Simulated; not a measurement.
**Au under changes of volume**

One of the cells (16.855 Å³/atom); the others are scaled copies at fixed shape and fractional positions:

```
Au
1.0
     0.00000    2.03500    2.03500
     2.03500    0.00000    2.03500
     2.03500    2.03500    0.00000
Au
1
Direct
  0.00000 0.00000 0.00000
```

| Item | Value |
| --- | --- |
| Program | unnamed code |
| Functional | r2SCAN |
| Potentials or basis | all-electron LAPW, scalar-relativistic |
| Cutoff | 249 eV (chosen from the basis error) |
| Basis error allowed | 0.001 eV/atom |
| k mesh | 11 × 11 × 11 |
| Occupations | fermi-dirac, width 0.05 eV |
| Spin | no spin polarisation |

```tsv
volume (Å³/atom)	energy over the lowest point (meV/atom)	pressure (GPa)
15.843	99.40	21.1
16.181	60.65	15.7
16.518	32.54	11.0
16.855	13.80	6.8
17.192	3.29	3.2
17.529	0.00	0.0
17.866	?	?
```

What does the run at 17.866 Å³/atom give?

Energy over the lowest point 3.06 meV/atom; pressure -2.8 GPa.

Worked out: A Birch-Murnaghan fit of order 3 (a polynomial in V^(-2/3)) to the other rows has its minimum at 17.53 Å³/atom with B0 = V·E''(V) = 158 GPa and B' = 5.5. It gives 3.14 meV/atom at 17.866 Å³/atom, against the run's 3.06, and -dE/dV = -2.9 GPa, against -2.8.

Energies are extrapolated to zero smearing.

Time and hardware: 7 timed runs behind this (r2SCAN single point) took 9.3 to 9.9 s of wall time each (median 9.5 s), on one thread of Arm Neoverse V1. Launch command: `dft run input.yaml --threads 1 --pin off --max-ram 3072MiB --backend cpu --events-out ev --progress --plain --runs-dir out`. The hosts were shared, and the program was a development build.
